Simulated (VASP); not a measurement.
# CsI (Fm-3m) in VASP: notebook

The runs below take CsI through single point, relaxation of cell and atoms, with PBEsol.

All numbers are computed with VASP 6.6.1; they aren't measurements. Logs are shortened: lines on timing, memory, paths and dates and some standing lists are left out, and cuts for length are marked.

### 1 The crystal as given

The structure is cubic, space group Fm-3m (No. 225). The conventional cell has a = 7.638 Å, b = 7.638 Å, c = 7.638 Å, α = 90.00°, β = 90.00°, γ = 90.00°. Around Cs (site symmetry m-3m) lie 6 I at 3.82 Å. Around I (site symmetry m-3m) lie 6 Cs at 3.82 Å.

The cell comes from a database or a generator and needn't be the stable form of this composition.

### 2 Single point, PBEsol

The input, INCAR:

```
SYSTEM = CsI
PREC = Accurate
ENCUT = 520
EDIFF = 1E-6
ISMEAR = 0
SIGMA = 0.02
LREAL = .FALSE.
LASPH = .TRUE.
NELM = 60
ALGO = Normal
ISIF = 2
LWAVE = .FALSE.
LCHARG = .FALSE.
GGA = PS
NBANDS = 15
```

The input, KPOINTS:

```
regular mesh
0
G
  6 6 6
  0 0 0
```

The input, POSCAR:

```
CsI
1.0
    0.0000000000      3.8187950971      3.8187950971
    3.8187950971      0.0000000000      3.8187950971
    3.8187950971      3.8187950971      0.0000000000
Cs I
1 1
Direct
    0.0000000000      0.0000000000      0.0000000000
    0.5000000000      0.5000000000      0.5000000000
```

Potentials or basis: VASP PAW PBE potentials, release 64 (Cs_sv, I).

On the command line:

```sh
cat potpaw_PBE.64/Cs_sv/POTCAR potpaw_PBE.64/I/POTCAR > POTCAR
mpirun -np 1 vasp_std > vasp.out
```

OUTCAR:

```text
SYSTEM = CsI
   PREC = Accurate
   ENCUT = 520
   EDIFF = 1E-6
   ISMEAR = 0
   LREAL = .FALSE.
   LASPH = .TRUE.
   NELM = 60
   ISIF = 2
   GGA = PS

 ion  position               nearest neighbor table
   1  0.000  0.000  0.000-
   2  0.500  0.500  0.500-

  LATTYP: Found a face centered cubic cell.
 ALAT       =     7.6375901942

  Lattice vectors:

 A1 = (   0.0000000000,   3.8187950971,   3.8187950971)
 A2 = (   3.8187950971,   0.0000000000,   3.8187950971)
 A3 = (   3.8187950971,   3.8187950971,   0.0000000000)

Analysis of symmetry for initial positions (statically):
=====================================================================
 Subroutine PRICEL returns:
 Original cell was already a primitive cell.

 Routine SETGRP: Setting up the symmetry group for a
 face centered cubic supercell.

 Subroutine GETGRP returns: Found 48 space group operations
 (whereof 48 operations were pure point group operations)
 out of a pool of 48 trial point group operations.

The static configuration has the point symmetry O_h .

Analysis of symmetry for dynamics (positions and initial velocities):
=====================================================================
 Subroutine PRICEL returns:
 Original cell was already a primitive cell.

 Routine SETGRP: Setting up the symmetry group for a
 face centered cubic supercell.

 Subroutine GETGRP returns: Found 48 space group operations
 (whereof 48 operations were pure point group operations)
 out of a pool of 48 trial point group operations.

The dynamic configuration has the point symmetry O_h .

 Subroutine INISYM returns: Found 48 space group operations
 (whereof 48 operations are pure point group operations),
 and found     1 'primitive' translations

----------------------------------------------------------------------------------------

                                     Primitive cell

  volume of cell :     111.3805

  direct lattice vectors                    reciprocal lattice vectors
     0.000000000  3.818795097  3.818795097    -0.130931351  0.130931351  0.130931351
     3.818795097  0.000000000  3.818795097     0.130931351 -0.130931351  0.130931351
     3.818795097  3.818795097  0.000000000     0.130931351  0.130931351 -0.130931351

  length of vectors
     5.400591818  5.400591818  5.400591818     0.226779752  0.226779752  0.226779752

  position of ions in fractional coordinates (direct lattice)
     0.000000000  0.000000000  0.000000000
[... 79 lines left out ...]
   PSTRESS=    0.0 pullay stress
   NELECT =      16.0000    total number of electrons
   NUPDOWN=      -1.0000    fix difference up-down
   EMIN   =  10.00;   EMAX   =-10.00  energy-range for DOS
   EFERMI =   0.00;   METHOD = LEGACY
   ISMEAR =     0;   SIGMA  =   0.02  broadening in eV -4-tet -1-fermi 0-gaus
   EFERMI_NEDOS =   21; number of points for ismear=-14 and -15
   IALGO  =     38    algorithm
   IMIX   =      4    mixing-type and parameters
     AMIX     =   0.40;   BMIX     =  1.00
     AMIX_MAG =   1.60;   BMIX_MAG =  1.00
  volume/ion in A,a.u.               =      55.69       375.82
  Fermi-wavevector in a.u.,A,eV,Ry     =   0.857390  1.620232 10.001885  0.735118
  Thomas-Fermi vector in A             =   1.974436
   LORBIT       =      0    0 simple, 1 ext, 2 COOP (PROOUT), +10 PAW based schemes
   GGA     = PS    functional components
   LHFCALC =     F    Hartree Fock is set to
   AEXX    =    0.0000 exact exchange contribution
   IVDW    =     0    specifies the selected vdW correction
   LEPSILON=     F    determine dielectric tensor
   LRPA    =     F    only Hartree local field effects (RPA)
 non-spin polarized calculation
 Gauss-broadening in eV      SIGMA  =   0.02
  energy-cutoff  :      520.00
  volume of cell :      111.38
 maximum number of plane-waves:      3024
   NGX = 21   NGY = 21   NGZ = 21

 number of electron      16.0000001 magnetization

 Free energy of the ion-electron system (eV)
  ---------------------------------------------------
  ext. energy  EPLUGINS =         0.00000000
  ---------------------------------------------------
  free energy    TOTEN  =        -5.76749821 eV

  energy without entropy =       -5.76749821  energy(sigma->0) =       -5.76749821

 E-fermi :  -0.3751     XC(G=0):  -7.1479

 val. band max:       -0.5492564069   @ k =   0.0000   0.0000   0.0000
 cond. band min:       3.3501748552   @ k =   0.0000   0.0000   0.0000
 fundamental gap:      3.8994312621
 Fermi energy:        -0.3751012320

 k-point     1 :       0.0000    0.0000    0.0000
  band No.  band energies     occupation
      1     -20.3682      2.00000
      2     -10.8281      2.00000
      3      -7.1579      2.00000
      4      -7.1579      2.00000
      5      -7.1579      2.00000
      6      -0.5493      2.00000
      7      -0.5493      2.00000
      8      -0.5493      2.00000
      9       3.3502      0.00000
     10       5.0452      0.00000
     11       5.0452      0.00000
     12       5.0452      0.00000
     13       5.6390      0.00000
     14       5.6390      0.00000
[... 257 lines left out ...]
      2     -10.8142      2.00000
      3      -7.3409      2.00000
      4      -7.2765      2.00000
      5      -7.1597      2.00000
      6      -0.9508      2.00000
      7      -0.8175      2.00000
      8      -0.7203      2.00000
      9       4.3941      0.00000
     10       5.9646      0.00000
     11       5.9801      0.00000
     12       6.6105      0.00000
     13       7.3820      0.00000
     14       7.9972      0.00000
     15       8.8115      0.00000

------------------------ aborting loop because EDIFF is reached ----------------------------------------

  FORCE on cell =-STRESS in cart. coord.  units (eV):
  Direction    XX          YY          ZZ          XY          YZ          ZX
  --------------------------------------------------------------------------------------
  -------------------------------------------------------------------------------------
  Total        0.0261322      0.0261322      0.0261322      0.0000000      0.0000000     -0.0000000
  in kB        0.3759040      0.3759040      0.3759040      0.0000000      0.0000000     -0.0000000
  external PRESSURE =       0.3759040 kB  Pullay stress =       0.0000000 kB

 VOLUME and BASIS-vectors are now :
 -----------------------------------------------------------------------------
  energy-cutoff  :      520.00
  volume of cell :      111.38
      direct lattice vectors                 reciprocal lattice vectors
     0.000000000  3.818795097  3.818795097    -0.130931351  0.130931351  0.130931351
     3.818795097  0.000000000  3.818795097     0.130931351 -0.130931351  0.130931351
     3.818795097  3.818795097  0.000000000     0.130931351  0.130931351 -0.130931351

 POSITION                                       TOTAL-FORCE (eV/Angst)
 -----------------------------------------------------------------------------------
      0.00000      0.00000      0.00000        -0.000000      0.000000      0.000000
      3.81880      3.81880      3.81880         0.000000     -0.000000     -0.000000
 -----------------------------------------------------------------------------------
    total drift:                                0.000000     -0.000000     -0.000000

  FREE ENERGIE OF THE ION-ELECTRON SYSTEM (eV)
  ---------------------------------------------------
  free  energy   TOTEN  =        -5.7674982065 eV

  energy  without entropy=       -5.7674982065  energy(sigma->0) =       -5.76749821
```

OSZICAR:

```text
N       E                     dE             d eps       ncg     rms          rms(c)
DAV:   1     0.884543229859E+02    0.88454E+02   -0.58512E+03   480   0.856E+02
DAV:   2     0.227174765576E+01   -0.86183E+02   -0.77775E+02   705   0.137E+02
DAV:   3    -0.577048762736E+01   -0.80422E+01   -0.80061E+01   606   0.471E+01
DAV:   4    -0.589075044519E+01   -0.12026E+00   -0.12024E+00   581   0.705E+00
DAV:   5    -0.589213567736E+01   -0.13852E-02   -0.13852E-02   665   0.741E-01    0.142E+00
DAV:   6    -0.576850302629E+01    0.12363E+00   -0.13280E-01   585   0.153E+00    0.980E-01
DAV:   7    -0.575658397487E+01    0.11919E-01   -0.10243E-01   606   0.134E+00    0.572E-01
DAV:   8    -0.576658318131E+01   -0.99992E-02   -0.12239E-02   494   0.569E-01    0.694E-02
DAV:   9    -0.576726580041E+01   -0.68262E-03   -0.11138E-03   634   0.161E-01    0.556E-02
DAV:  10    -0.576748518938E+01   -0.21939E-03   -0.28572E-04   494   0.806E-02    0.339E-02
DAV:  11    -0.576749350809E+01   -0.83187E-05   -0.65776E-05   543   0.382E-02    0.633E-03
DAV:  12    -0.576749813312E+01   -0.46250E-05   -0.87600E-06   543   0.164E-02    0.655E-03
DAV:  13    -0.576749820648E+01   -0.73363E-07   -0.81084E-07   443   0.403E-03
   1 F= -.57674982E+01 E0= -.57674982E+01  d E =-.183946E-36
```

stdout:

```text
POSCAR found type information on POSCAR CsI
 POSCAR found :  2 types and       2 ions
 scaLAPACK will be used
 -----------------------------------------------------------------------------
|                                                                             |
|                                                                             |
|     You enforced a specific xc type in the INCAR file but a different       |
|     I HOPE YOU KNOW WHAT YOU ARE DOING!                                     |
|                                                                             |
 -----------------------------------------------------------------------------

 LDA part: xc-table for (Slater+PW92), standard interpolation
 POSCAR, INCAR and KPOINTS ok, starting setup
 FFT: planning ... GRIDC
 FFT: planning ... GRID_SOFT
 FFT: planning ... GRID
 WAVECAR not read
 entering main loop
```

Run time: 33 s. Hardware: 1 thread of Intel Xeon Platinum 8259CL at 2.50GHz (Skylake/Cascade Lake), shared host; peak memory 0.24 GiB.

Results:

```
Free energy            : -5.7675 eV
Pressure               : 0.0 GPa
Band gap on the k mesh : 3.90 eV, direct
```

Levels at points of the mesh, in eV from the valence-band top:
| k point | band 6 | band 7 | band 8 | band 9 | band 10 | band 11 |
| --- | --- | --- | --- | --- | --- | --- |
| (0.00, 0.00, 0.00) | 0.00 | 0.00 | 0.00 | 3.90 | 5.59 | 5.59 |
| (0.50, 0.00, 0.00) | -0.90 | -0.40 | -0.40 | 5.87 | 6.42 | 7.45 |
| (0.50, 0.50, 0.00) | -0.30 | -0.09 | -0.09 | 4.31 | 5.97 | 7.03 |

Caveat: the PAW data sets were made with another functional, which shifts forces and pressure a little; spin-orbit coupling is left out, which moves the levels of the heavy elements.

### 3 Relaxation of cell and atoms, PBEsol

This run uses another cell than the first one, of 59.55 Å³/atom, 1.069 times its volume.

The input, INCAR:

```
PREC = Accurate ; ENCUT = 600
EDIFF = 1E-7 ; ISMEAR = 0
SIGMA = 0.02 ; LREAL = False
LASPH = True ; NELM = 100
ALGO = Fast ; ISIF = 3
LWAVE = False ; LCHARG = False
GGA = PS ; IBRION = 2
NSW = 100 ; EDIFFG = -0.005
```

The input, KPOINTS:

```
Automatic mesh
0
Gamma
  6 6 6
```

The input, POSCAR:

```
CsI
1.0
    0.0000000000      3.9050812520      3.9050812520
    3.9050812520      0.0000000000      3.9050812520
    3.9050812520      3.9050812520      0.0000000000
Cs I
1 1
Direct
    0.0000000000      0.0000000000      0.0000000000
    0.5000000000      0.5000000000      0.5000000000
```

Potentials or basis: VASP PAW PBE potentials, release 64 (Cs_sv, I).

On the command line:

```sh
cat potpaw_PBE.64/Cs_sv/POTCAR potpaw_PBE.64/I/POTCAR > POTCAR
mpirun -np 1 vasp_std > vasp.out
```

OUTCAR:

```text
PREC = Accurate
   ENCUT = 600
   EDIFF = 1E-7
   ISMEAR = 0
   LREAL = False
   LASPH = True
   NELM = 100
   ISIF = 3
   GGA = PS
   IBRION = 2
   NSW = 100
   EDIFFG = -0.005

 ion  position               nearest neighbor table
   1  0.000  0.000  0.000-
   2  0.500  0.500  0.500-

  LATTYP: Found a face centered cubic cell.
 ALAT       =     7.8101625040

  Lattice vectors:

 A1 = (   0.0000000000,   3.9050812520,   3.9050812520)
 A2 = (   3.9050812520,   0.0000000000,   3.9050812520)
 A3 = (   3.9050812520,   3.9050812520,   0.0000000000)

Analysis of symmetry for initial positions (statically):
=====================================================================
 Subroutine PRICEL returns:
 Original cell was already a primitive cell.

 Routine SETGRP: Setting up the symmetry group for a
 face centered cubic supercell.

 Subroutine GETGRP returns: Found 48 space group operations
 (whereof 48 operations were pure point group operations)
 out of a pool of 48 trial point group operations.

The static configuration has the point symmetry O_h .

[... 145 lines left out ...]

 number of electron      15.9999999 magnetization

 Free energy of the ion-electron system (eV)
  ---------------------------------------------------
  ext. energy  EPLUGINS =         0.00000000
  ---------------------------------------------------
  free energy    TOTEN  =        -5.75474279 eV

  energy without entropy =       -5.75474279  energy(sigma->0) =       -5.75474279

------------------------ aborting loop because EDIFF is reached ----------------------------------------

  FORCE on cell =-STRESS in cart. coord.  units (eV):
  Direction    XX          YY          ZZ          XY          YZ          ZX
  --------------------------------------------------------------------------------------
  -------------------------------------------------------------------------------------
  Total       -0.3931791     -0.3931791     -0.3931791     -0.0000000      0.0000000     -0.0000000
  in kB       -5.2890882     -5.2890882     -5.2890882     -0.0000000      0.0000000     -0.0000000
  external PRESSURE =      -5.2890882 kB  Pullay stress =       0.0000000 kB
[... 95 lines left out ...]
--------------------------------------- Ionic step        4  -------------------------------------------

 number of electron      16.0000000 magnetization

 Free energy of the ion-electron system (eV)
  ---------------------------------------------------
  ext. energy  EPLUGINS =         0.00000000
  ---------------------------------------------------
  free energy    TOTEN  =        -5.76786250 eV

  energy without entropy =       -5.76786250  energy(sigma->0) =       -5.76786250

 E-fermi :  -0.4528     XC(G=0):  -7.1349

 val. band max:       -0.5637666995   @ k =   0.0000   0.0000   0.0000
 cond. band min:       3.3300523333   @ k =   0.0000   0.0000   0.0000
 fundamental gap:      3.8938190328
 Fermi energy:        -0.4527774940

 k-point     1 :       0.0000    0.0000    0.0000
  band No.  band energies     occupation
      1     -20.3883      2.00000
      2     -10.8395      2.00000
      3      -7.1774      2.00000
      4      -7.1774      2.00000
      5      -7.1774      2.00000
      6      -0.5638      2.00000
      7      -0.5638      2.00000
      8      -0.5638      2.00000
      9       3.3301      0.00000
     10       5.0319      0.00000
     11       5.0319      0.00000
     12       5.0319      0.00000
[... 252 lines left out ...]
  FREE ENERGIE OF THE ION-ELECTRON SYSTEM (eV)
  ---------------------------------------------------
  free  energy   TOTEN  =        -5.7678624950 eV

  energy  without entropy=       -5.7678624950  energy(sigma->0) =       -5.76786250

 reached required accuracy - stopping structural energy minimisation
```

It took 3 min on 1 thread of Intel Xeon Platinum 8259CL at 2.50GHz (Skylake/Cascade Lake), shared host; peak memory 0.34 GiB.

What came out:

- Free energy: -5.7679 eV
- Relaxed volume: 55.86 Å³/atom
- Relaxed cell: a = 5.406 Å, b = 5.406 Å, c = 5.406 Å, α = 60.00°, β = 60.00°, γ = 60.00°
- Space group after relaxing (to 0.05 Å): Fm-3m (No. 225)
- Energy gained by relaxing: 6.6 meV/atom
- Ionic steps: 4
- Pressure after relaxing: 0.0 GPa
- Band gap on the k mesh: 3.89 eV, direct

Step by step:
```csv
step,energy change (eV),largest force (eV/Å),pressure (GPa),volume (Å³)
1,0.0000,0.0000,-0.53,119.10
2,-0.0090,0.0000,-0.32,115.75
3,-0.0130,0.0000,-0.06,112.41
4,-0.0131,0.0000,0.00,111.73
```

Final structure:
```xyz
2
Lattice="0.0000 3.8227 3.8227 3.8227 0.0000 3.8227 3.8227 3.8227 0.0000" Properties=species:S:1:pos:R:3 pbc="T T T"
Cs    3.8227    3.8227    7.6455
I     3.8227    3.8227    3.8227
```

Levels at points of the mesh, in eV from the valence-band top:
```csv
k point,band 5,band 6,band 7,band 8,band 9,band 10,band 11,band 12
"(0.00, 0.00, 0.00)",-6.61,0.00,0.00,0.00,3.89,5.60,5.60,5.60
"(0.50, 0.00, 0.00)",-6.55,-0.89,-0.40,-0.40,5.86,6.41,7.45,7.45
"(0.50, 0.50, 0.00)",-6.70,-0.30,-0.09,-0.09,4.32,5.96,7.02,7.49
```

Caveat: the PAW data sets were made with another functional, which shifts forces and pressure a little; spin-orbit coupling is left out, which moves the levels of the heavy elements.
